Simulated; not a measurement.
Crystal: TiNi.

```
Ni Ti
1.0
     2.98807    0.00000    0.00000
     0.00000    2.98807    0.00000
     0.00000    0.00000    2.98807
Ni Ti
1 1
Direct
  0.00000 0.00000 0.00000
  0.50000 0.50000 0.50000
```

The cell comes from a database or a generator and needn't be the stable form of this composition.

Base run:

- Program: an electronic-structure code
- Functional: PBEsol
- Potentials or basis: all-electron LAPW, scalar-relativistic
- Cutoff: 279 eV
- Density cutoff: 1117 eV
- Basis error allowed: 0.001 eV/atom
- k mesh: 9 × 9 × 9
- Occupations: fermi-dirac, width 0.05 eV
- Spin: collinear spin, ferromagnetic start
- Starting moments: [1.0, 1.0] μB

Its results: pressure -3.1 GPa; net moment 0.00 μB per cell.

Q: After a change of settings the same cell gave: pressure -8.8 GPa; net moment 0.00 μB per cell. Which change was it?
A. functional from PBEsol to LDA
B. spin from collinear spin, ferromagnetic start to collinear spin, ferrimagnetic start; moments at the start from [1.0, 1.0] to [1.0, -0.5]
C. hubbard terms from none to Ni d U = 2 eV, Ti d U = 2 eV

A: A.

LDA binds more tightly than PBEsol, so the same cell stands under less pressure.

Not every run made on this cell is shown here.

Cost: 4 timed runs behind this (inputs of 2 atoms) needed 15 to 24 s of wall time each, on 2 threads of various Arm Neoverse and Intel Xeon processors. Of these: PBEsol single point, 15 s; PBEsol band structure, 20 s; LDA band structure, 24 s. Each time covers all that its run computed. The hosts were shared, so the times are rough. The program was a development build.
